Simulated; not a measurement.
**RbCl: how strain makes field gradients**

```xyz
2
Lattice="3.7420 0.0000 0.0000 0.0000 3.7420 0.0000 0.0000 0.0000 3.7420" Properties=species:S:1:pos:R:3 pbc="T T T"
Rb    0.0000    0.0000    0.0000
Cl    1.8710    1.8710    1.8710
```

Atom numbers follow the list: Rb1, Cl2.

The conventional cell has a = 3.742 Å, b = 3.742 Å, c = 3.742 Å, α = 90.00°, β = 90.00°, γ = 90.00°. Rb (atom 1) has 8 Cl at 3.24 Å as nearest neighbours. Cl (atom 2) has 8 Rb at 3.24 Å as nearest neighbours.

The cell is COD entry 1011313, as deposited and not checked against the literature; nothing was relaxed.

The calculation used an electronic-structure code, DFT, LDA, all-electron PAW with datasets made for the crystal, scalar-relativistic.

The runs use a Γ-centred 7×7×7 k mesh, Fermi–Dirac smearing of 0.02 eV, cutoff 240 eV (chosen by the program for this cell), no spin polarisation.

The strain is applied along the Cartesian axes of the cell as listed (γ is the engineering shear, twice εxy = εyz = εzx). Fractional coordinates are held (clamped ions).

The columns are Cartesian components of the electric field gradient at the nuclei, in 10²¹ V/m².

Spin–orbit coupling is left out, which moves gradients at and beside heavy atoms by some per cent and at worst by a factor of two.

Only quantities that a quadratic follows smoothly over the whole series are listed; rougher ones are left out.

```csv
γ,Vxy at Rb1,Vxy at Cl2
-0.0200,-0.64,-0.17
-0.0100,-0.31,-0.08
0.0000,0.00,0.00
0.0200,0.57,0.13
```

Q: Fit the series and give the gradient–strain slopes.

A: Least-squares fits y = p0 + p1 x + p2 x² to the rows give Vxy at Rb1: p1 = 30.2, p2 = -89; Vxy at Cl2: p1 = 7.5, p2 = -50. The slopes p1 are in 10²¹ V/m² per unit strain, for clamped ions.

Q: One run, at γ = 0.0100, is withheld. Predict its row.

A: The fits give 0.29, 0.07; the run gave 0.29, 0.07.

Timing: 5 timed runs behind this (inputs of 2 atoms) took 3.9 to 6.2 s of wall time each (median 4.1 s), on one thread of Arm Neoverse V1 or Intel Xeon Platinum 8375C (Ice Lake). Launch command: `dft run input.yaml --threads 1 --pin off --max-ram 3072MiB --backend cpu --events-out ev --progress --plain --runs-dir out`. The hosts were shared, and the program was a development build.
